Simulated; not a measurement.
Debugging a convergence test of the plane-wave cutoff of GaSb, space group I-4m2 (the DFT code, driven from Python).

`ecut_gasb.py`:
```python
# -*- coding: utf-8 -*-
"""Convergence of GaSb with the plane-wave cutoff."""

import logging
import sys
import warnings

import dft
import pandas as pd

logging.basicConfig(stream=sys.stdout, format="[%(levelname)s] %(message)s")
logger = logging.getLogger("dft_job")
logger.setLevel(logging.INFO)

warnings.simplefilter("ignore", dft.DeckWarning)

gasb = (
    dft.Lattice.of((-2.753434, 2.753434, 1.590707), (2.753434, -2.753434, 1.590707), (2.753434, 2.753434, -1.590707))
    .atom("Ga", (0.25, 0.75, 0.5))
    .atom("Sb", (0.0, 0.0, 0.0))
)

calc = (
    gasb.calculation()
    .functional(dft.Functional.R2SCAN)
    .kpoints(mesh=(6, 6, 6), center="gamma")
    .occupations("fixed")
    .band_table()
)

rows = []
for value in [300, 375, 450, 525, 600]:
    summary = calc.basis(value).run(threads=1, pin="off").report
    rows.append((value, summary["free_energy_ev"] / len(summary["lattice"]["sites"]), summary["n_iterations"], summary["gap_by_band_count_ev"], summary["n_pw"]))

table = pd.DataFrame(rows, columns=["cutoff (eV)", "F/atom (eV)", "iterations", "gap by band count (eV)", "plane waves"])
print(table.round(5).to_string(index=False))

# differences from the last row
for row in rows[:-1]:
    shift = 1000 * (row[1] - rows[-1][1])
    logger.info(f"{row[0]}: {shift:+.2f} meV/atom" + ("  (within 5 meV)" if abs(shift) < 5 else ""))
```

```console
$ python ecut_gasb.py
RunWarning: iter 1: σ=0 fill of 14 bands saw a band overlap (occupied 11.6612 eV > unoccupied 6.7127 eV) — on an unconverged iterate often a transient of an unconverged empty band; one that stands at the close is told there (band_overlap_at_count); if the run fails to converge, the spectrum is likely genuinely [...]
RunWarning: the bands overlap at the fill by count (14 filled at each k-point of a channel): the highest filled level, 11.690747 eV at k-index 3, stands 4.9191 eV over the lowest empty one, 6.771672 eV at k-index 25, so that a fill of the lowest levels lies lower and no gap is reported. A metal, or a carrier in a [...]
 cutoff (eV)  F/atom (eV)  iterations  gap by band count (eV)  plane waves
         300  -5144.13872           7                -4.91908          557
         375  -5144.24151           7                -4.91885          781
         450  -5144.24360           7                -4.91888         1045
         525  -5144.24498           7                -4.91881         1309
         600  -5144.24525           7                -4.91873         1631
[INFO] 300: +106.53 meV/atom
[INFO] 375: +3.74 meV/atom  (within 5 meV)
[INFO] 450: +1.65 meV/atom  (within 5 meV)
[INFO] 525: +0.27 meV/atom  (within 5 meV)
```
(Warnings from the package without file and line, shortened, repeats left out.)

No error stopped it. What is wrong with the input all the same?

The fault: fixed occupations, though the bands overlap at this level of theory. The correction:

```diff
--- before
+++ after
@@ -26,4 +26,3 @@
     .kpoints(mesh=(6, 6, 6), center="gamma")
-    .occupations("fixed")
-    .band_table()
+    .occupations("fermi_dirac", width=0.1)
 )
@@ -33,5 +32,5 @@
     summary = calc.basis(value).run(threads=1, pin="off").report
-    rows.append((value, summary["free_energy_ev"] / len(summary["lattice"]["sites"]), summary["n_iterations"], summary["gap_by_band_count_ev"], summary["n_pw"]))
+    rows.append((value, summary["free_energy_ev"] / len(summary["lattice"]["sites"]), summary["n_iterations"], summary["n_pw"]))
 
-table = pd.DataFrame(rows, columns=["cutoff (eV)", "F/atom (eV)", "iterations", "gap by band count (eV)", "plane waves"])
+table = pd.DataFrame(rows, columns=["cutoff (eV)", "F/atom (eV)", "iterations", "plane waves"])
 print(table.round(5).to_string(index=False))
```

After the fix:

```console
$ python ecut_gasb.py
 cutoff (eV)  F/atom (eV)  iterations  plane waves
         300  -5144.51189           7          557
         375  -5144.61426           6          781
         450  -5144.61633           6         1045
         525  -5144.61772           7         1309
         600  -5144.61799           7         1631
[INFO] 300: +106.10 meV/atom
[INFO] 375: +3.73 meV/atom  (within 5 meV)
[INFO] 450: +1.66 meV/atom  (within 5 meV)
[INFO] 525: +0.27 meV/atom  (within 5 meV)
```

Caveats:
- For a metal this k-point mesh is coarse: on a finer one energies can move by several to tens of meV an atom and pressures by half a GPa or more, differences at one mesh by less.
- This cell is a computed structure, which may not be the phase found in nature.
- Shifts are counted from the last row, which is itself no proven limit.
- The script silences the warnings on its input, which a real study should read.
- Timing: 21 s on 1 thread of Arm Neoverse V2, on a shared host, peak memory 0.61 GiB.
